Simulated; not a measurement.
# NbAs2 at several levels of theory

Method: plane-wave DFT with PAW. The atoms stay where they are, in a cell that isn't relaxed at these levels; pressure is positive in compression.

```
Nb As
1.0
     4.67850   -1.69115    0.00000
     4.67850    1.69115    0.00000
    -3.83223    0.00000    6.78449
Nb As
2 4
Direct
  0.84440 0.84440 0.30440
  0.15560 0.15560 0.69560
  0.07290 0.20690 0.02570
  0.79310 0.92710 0.97430
  0.60680 0.58280 0.39280
  0.41720 0.39320 0.60720
```

* occupation rule: Gaussian smearing, 0.1 eV
* spin treatment: unpolarised

```tsv
functional	mesh	cutoff (eV)	gap on mesh (eV)	P (GPa)	largest force (eV/Å)
PBEsol	12×12×6	420	metal	-0.3	1.017
PBE	12×12×6	420	metal	4.8	1.049
```

Q: What do the runs give for LDA, r2SCAN?

A: They give:

| functional | mesh | cutoff (eV) | gap on mesh (eV) | P (GPa) | largest force (eV/Å) |
| --- | --- | --- | --- | --- | --- |
| LDA | 12×12×6 | 420 | metal | -3.0 | 0.988 |
| r2SCAN | 12×12×6 | 500 | metal | 3.4 | 1.097 |

Run times: 4 timed runs behind this (inputs of 6 atoms) took 56 s to 3 min of wall time each, on one thread of Intel Xeon 6975P-C (Granite Rapids) or Intel Xeon at 2.7 GHz. The hosts were shared with other jobs. The program was a development build.
